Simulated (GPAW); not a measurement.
The system is SrFeO3.

```
Sr Fe O
1.0
     3.82881    0.00000    0.00000
     0.00000    3.82881    0.00000
     0.00000    0.00000    3.82881
Sr Fe O
1 1 3
Cartesian
  0.0000 0.0000 0.0000
  1.9144 1.9144 1.9144
  1.9144 1.9144 0.0000
  1.9144 0.0000 1.9144
  0.0000 1.9144 1.9144
```

The cell is a database's computed one.

Base run:

| Property | Result |
| --- | --- |
| Program | GPAW 26.7.0 |
| Functional | PBEsol |
| Potentials or basis | PAW data sets generated in the run's folder for this functional |
| Cutoff | 800 eV |
| Basis | pw |
| k mesh | 6 × 6 × 6 |
| Occupations | fermi-dirac, width 0.05 eV |
| Spin | collinear spin, ferromagnetic start |
| Starting moments | [0.0, 3.0, 0.0, 0.0, 0.0] μB |

Its results: pressure -3.6 GPa; net moment 3.36 μB per cell; site moments Sr +0.01; Fe +2.75; O +0.11 μB.

Task: After a change of settings the same cell gave: pressure 2.5 GPa; net moment 4.07 μB per cell; site moments Sr +0.01; Fe +3.60; O +0.08 μB. Which change was it?
A. k mesh from 6 × 6 × 6 to 7 × 7 × 7
B. hubbard terms from none to Fe d U = 3 eV
C. hubbard terms from none to Fe d U = 4 eV
D. k mesh from 6 × 6 × 6 to 5 × 5 × 5

Result: B.

Caveats: a cell with one magnetic atom can't hold antiferromagnetic order, which such compounds often take.

Runs at the PBE level aren't shown here.

Wall times with 5 atoms in the input: PBEsol single point (3 runs), 20 to 72 s each on one thread of Arm Neoverse V2; PBEsol+U band structure (6 runs), 86 to 93 s each on one thread of AMD EPYC 9R45 (Zen 5); PBEsol band structure, 1.7 min on one thread of AMD EPYC 9R45 (Zen 5). Each time covers all that its run computed. The hosts were shared with other jobs, which can slow a run.
